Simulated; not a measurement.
# How far is PAW off for BP?

```
B P
1.0
     0.00000    2.26900    2.26900
     2.26900    0.00000    2.26900
     2.26900    2.26900    0.00000
B P
1 1
Direct
  0.00000 0.00000 0.00000
  0.75000 0.75000 0.75000
```

Atoms are numbered in the order listed.

The cell is COD entry 9008835, as deposited and not checked against the literature; nothing was relaxed.

Levels of theory: DFT, PBE, PAW with the program's default frozen-core files, scalar-relativistic; DFT, PBE, all-electron LAPW, scalar-relativistic.

For PAW: a Γ-centred 15×15×15 k mesh, Fermi–Dirac smearing of 0.05 eV, cutoff 420 eV, no spin polarisation. LAPW targets a basis error of 1 meV/atom. The runs share mesh, smearing and spin set-up. Plane-wave (PAW) pressures include the program's estimate of the Pulay term.

Stress and pressure are positive in compression.

Levels count from the top of the valence band.

PAW results:

```csv
quantity,PAW
pressure (GPa),1.13
band gap (eV),1.243
highest filled level at Γ (eV),0.000
lowest empty level at Γ (eV),3.404
highest filled level at X (eV),-4.113
lowest empty level at X (eV),1.336
```

Question: What does full-potential LAPW give for the same quantities?

Answer: 
```
                      quantity    LAPW
                pressure (GPa)    1.09
                 band gap (eV)   1.246
highest filled level at Γ (eV)   0.000
  lowest empty level at Γ (eV)   3.407
highest filled level at X (eV)  -4.111
  lowest empty level at X (eV)   1.340
```

Time and hardware: of two timed runs behind this (inputs of 2 atoms), the shorter needed 14 s of wall time and the longer 20 s, on one thread (processor not recorded). The program was a development build.
